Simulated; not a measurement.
## Random displacements in In₃GaN₄

All numbers below come from an electronic-structure code, DFT PBEsol, scalar-relativistic, plane waves, PAW. Settings: plane waves to 420 eV, k-mesh 12×12×4 (Γ-centred), Gaussian smearing 0.15 eV. No spin polarisation. Energies are free energies at this smearing, counted from the undisturbed cell; pressure is positive in compression.

The starting cell (relaxed at this level; it needn't be the usual structure):

```yaml
crystal:
  lattice:
    - [3.44675, 0.00000, 0.00000]
    - [-1.72337, 2.98497, 0.00000]
    - [0.00000, 0.00000, 11.23484]
  atoms:
    - { symbol: In, position: [0.00000, 0.00000, 0.74934] }
    - { symbol: In, position: [0.33333, 0.66667, 0.00865] }
    - { symbol: In, position: [0.33333, 0.66667, 0.48983] }
    - { symbol: Ga, position: [0.00000, 0.00000, 0.24688] }
    - { symbol: N, position: [0.00000, 0.00000, 0.07510] }
    - { symbol: N, position: [0.00000, 0.00000, 0.55781] }
    - { symbol: N, position: [0.33333, 0.66667, 0.29610] }
    - { symbol: N, position: [0.33333, 0.66667, 0.81709] }
```

The atoms are displaced (Å, in the unstrained cell):

| atom | ux | uy | uz |
| --- | --- | --- | --- |
| In1 | -0.040 | 0.197 | -0.012 |
| In2 | 0.154 | 0.267 | 0.045 |
| In3 | 0.177 | -0.300 | -0.089 |
| Ga4 | -0.011 | 0.007 | -0.030 |
| N5 | -0.046 | 0.081 | -0.084 |
| N6 | -0.014 | -0.057 | 0.320 |
| N7 | -0.020 | -0.190 | -0.255 |
| N8 | -0.200 | -0.005 | 0.106 |

The cell is not strained.

Q: What are the energy change, the stress and the forces?

A: ΔE = 398.6 meV/atom; stress (xx, yy, zz, yz, xz, xy; compression positive) (4.58, 6.69, 12.10, 7.44, 4.35, 4.30) GPa; gap on the mesh 0.01 eV.
| atom | Fx (eV/Å) | Fy | Fz |
| --- | --- | --- | --- |
| In1 | -0.52 | -1.10 | 6.05 |
| In2 | -5.23 | -3.24 | -2.52 |
| In3 | -0.31 | 1.25 | 1.30 |
| Ga4 | 0.02 | -2.48 | -2.07 |
| N5 | 5.09 | 2.74 | 2.86 |
| N6 | 0.19 | -1.78 | -8.26 |
| N7 | 0.18 | 2.73 | 2.62 |
| N8 | 0.58 | 1.89 | 0.02 |

Cost: 1 run of about 2.3 core-minutes, on Arm Neoverse V2 (shared hosts).